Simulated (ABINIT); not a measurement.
ZrO2:

```
Zr O
1.0
     5.26000    0.00000    0.00000
     0.00000    5.06800    0.00000
     0.00000    0.00000    5.07700
Zr O
4 8
Direct
  0.53000 0.73300 0.25000
  0.47000 0.26700 0.75000
  0.03000 0.26700 0.25000
  0.97000 0.73300 0.75000
  0.72900 0.46300 0.50000
  0.27100 0.53700 0.00000
  0.22900 0.53700 0.50000
  0.77100 0.46300 0.00000
  0.86100 0.93200 0.39400
  0.13900 0.06800 0.89400
  0.36100 0.06800 0.39400
  0.63900 0.93200 0.89400
```

Measurements of this composition are mostly on another form, of space group No. 14.

Base run:

* Program: ABINIT 10.8.3 (patched build)
* Functional: PBEsol
* Potentials or basis: JTH PAW PBE v2.0
* Cutoff: 626 eV
* k mesh: 3 × 3 × 3
* Occupations: fermi-dirac, width 0.05 eV
* Spin: no spin polarisation

Its results: band gap on the k mesh 3.85 eV, indirect (least direct gap 4.07 eV); pressure -1.4 GPa; largest force 0.217 eV/Å.

Problem. The run is repeated on the same cell with these changes: functional from PBEsol to PBE. What comes out?

Solution. Band gap on the k mesh 3.92 eV, indirect (least direct gap 4.12 eV); pressure 5.5 GPa; largest force 0.241 eV/Å.

PBE binds less tightly than PBEsol, so the same cell stands under more pressure.

Caveats: the PAW data sets were made with another functional, which shifts forces and pressure a little (some runs).

A k mesh can miss the band edges.

Wall times with 12 atoms in the input: PBE band structure, 12 min; PBEsol band structure, 12 min. They ran on one thread of Arm Neoverse V1. Launch command: `abinit run.abi > log 2>&1`. Each time covers all that its run computed. The hosts were shared with other jobs, which can slow a run.
